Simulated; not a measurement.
BaSr₂P₂O₈: field gradients at two levels of theory

Cell: a Materials Project structure (computed, not necessarily an observed phase), atoms as given.

Space group R-3m:H (No. 166); a = 5.5352, c = 20.4239 Å, γ = 120.00°.

| site | Wyckoff | site symmetry | x | y | z |
| --- | --- | --- | --- | --- | --- |
| Ba | 3a | -3m | 0.0000 | 0.0000 | 0.0000 |
| Sr | 6c | 3m | 0.0000 | 0.0000 | 0.7907 |
| P | 6c | 3m | 0.0000 | 0.0000 | 0.5900 |
| O6 | 6c | 3m | 0.0000 | 0.0000 | 0.6661 |
| O8 | 18h | .m | 0.1533 | 0.8467 | 0.5639 |

One atom of each set is listed; the run and its k-mesh use a cell of 13 atoms with edges of 7.52, 7.52, 7.52 Å.

First run. Level of theory: DFT, PBE, plane waves and PAW, scalar-relativistic, 420 eV cutoff, Γ-centred 5×5×5 k-points, Fermi–Dirac smearing 0.02 eV.

```
site  V_zz (10²¹ V/m²)     η
  Ba            -16.82  0.00
  Sr             -1.49  0.00
   P             -0.70  0.00
  O6              8.79  0.00
  O8              8.23  0.45
```

Second run. The same atoms and settings, except that the functional is r2SCAN and the cutoff is 500 eV.

Q: What does the second run give?

A: 

```csv
site,V_zz,η,change of V_zz
Ba,-17.81,0.00,-0.99
Sr,-1.67,0.00,-0.18
P,-0.70,0.00,0.00
O6,8.94,0.00,+0.15
O8,8.49,0.44,+0.26
```

The largest change of V_zz is on Ba, from -16.82 to -17.81. In per cent, |V_zz| changes by +6 on Ba, +12 on Sr, 0 on P, +2 to +3 on O (all sites that start above 0.5).

Without spin–orbit coupling (the program notes it for Ba and Sr) the gradients can shift by some per cent, and by up to a factor of two, as the program warns.
For the second run: At this cell the principal stresses reach 5 GPa in size with r2SCAN, which can matter for small gradients. The largest force is 0.5 eV/Å, so the atoms aren't at the calculated equilibrium and relaxing them would move these values.

Run times: of two timed runs behind this (inputs of 13 atoms), the shorter needed 28 s of wall time and the longer 69 s, on one thread of Intel Xeon Platinum 8375C (Ice Lake). Launch command: `dft run input.yaml --threads 1 --pin off --max-ram 2560MiB --backend cpu --events-out ev --progress --plain --runs-dir out`. The hosts were shared, so the times are rough. The program was a development build.
